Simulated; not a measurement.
## YbPd: levels along high-symmetry lines

```xyz
2
Lattice="3.4470 0.0000 0.0000 0.0000 3.4470 0.0000 0.0000 0.0000 3.4470" Properties=species:S:1:pos:R:3 pbc="T T T"
Yb    1.7235    1.7235    1.7235
Pd    0.0000    0.0000    0.0000
```

Atoms are numbered in the order listed.

The cell is COD entry 1523885, as deposited and not checked against the literature; nothing was relaxed.

Spin polarisation is left out, and whether a magnetic state lies lower isn't shown here. Semilocal functionals without U also describe localised f shells poorly.

Spin–orbit coupling is left out, though it moves levels of the heavy atoms by tenths of an eV or more.

Method: DFT, PBE, all-electron LAPW, scalar-relativistic.

Numerical set-up: a Γ-centred 11×11×11 k mesh, Fermi–Dirac smearing of 0.03 eV, basis error target 0.25 meV/atom, no spin polarisation.

Points in fractions of the reciprocal vectors of this cell: Γ (0, 0, 0), X (0, 0.5, 0), M (0.5, 0.5, 0), R (0.5, 0.5, 0.5). The path joins them by straight lines in the order Γ–X–M–Γ–R–X–R–M; legs that retrace an earlier one aren't tabulated. Energies are in eV from the Fermi level.

Q: Metal or insulator at this level of theory?

A: No gap opens: metallic or semimetallic.

Q: Tabulate bands 30 to 37, counted from the lowest band of the run, along the path.

A: 
```csv
k (1/Å),point,band 30,band 31,band 32,band 33,band 34,band 35,band 36,band 37
0.00,Γ,-0.24,-0.23,-0.23,-0.23,-0.18,2.77,2.77,7.38
0.23,,-0.23,-0.23,-0.21,-0.21,-0.17,2.62,2.72,5.95
0.46,,-0.21,-0.21,-0.17,-0.17,-0.13,2.07,2.25,4.63
0.68,,-0.18,-0.17,-0.12,-0.12,-0.08,0.67,1.84,3.76
0.91,X,-0.17,-0.15,-0.10,-0.10,-0.06,-0.01,1.66,3.46
1.14,,-0.16,-0.16,-0.15,-0.11,-0.11,-0.05,2.02,3.37
1.37,,-0.18,-0.18,-0.16,-0.13,-0.12,-0.07,2.80,2.97
1.59,,-0.22,-0.22,-0.17,-0.15,-0.14,0.85,2.24,3.31
1.82,M,-0.24,-0.24,-0.24,-0.15,-0.14,1.74,1.74,3.11
2.15,,-0.21,-0.20,-0.16,-0.16,-0.13,1.23,2.02,3.43
2.47,,-0.20,-0.19,-0.18,-0.16,-0.09,1.90,2.45,3.23
2.79,,-0.22,-0.22,-0.21,-0.21,-0.14,2.57,2.69,4.84
3.11,Γ,-0.24,-0.23,-0.23,-0.23,-0.18,2.77,2.77,7.38
3.51,,-0.24,-0.23,-0.19,-0.19,-0.13,2.64,2.64,4.27
3.90,,-0.25,-0.20,-0.16,-0.16,-0.14,2.33,2.33,3.72
4.30,,-0.24,-0.23,-0.20,-0.20,-0.18,0.79,0.79,5.65
4.69,R,-0.32,-0.24,-0.24,-0.24,-0.17,-0.17,-0.17,4.78
5.01,,-0.24,-0.23,-0.21,-0.17,-0.16,0.16,0.60,6.13
5.33,,-0.22,-0.19,-0.18,-0.17,-0.11,0.11,1.98,4.01
5.66,,-0.16,-0.16,-0.15,-0.14,-0.13,-0.06,2.35,3.07
5.98,X,-0.17,-0.15,-0.10,-0.10,-0.06,-0.01,1.66,3.46
7.27,R,-0.32,-0.24,-0.24,-0.24,-0.17,-0.17,-0.17,4.78
7.50,,-0.24,-0.24,-0.23,-0.16,-0.08,0.05,0.05,5.55
7.72,,-0.24,-0.24,-0.20,-0.16,-0.02,0.65,0.65,4.54
7.95,,-0.24,-0.24,-0.16,-0.15,-0.11,1.37,1.37,3.47
8.18,M,-0.24,-0.24,-0.24,-0.15,-0.14,1.74,1.74,3.11
```

Cost: the run behind this (2 atoms in its input) took 69 s of wall time on one thread (processor not recorded). Launch command: `dft run input.yaml --threads 1 --pin off --max-ram 3072MiB --backend cpu --events-out ev --progress --plain --runs-dir out`. The program was a development build.
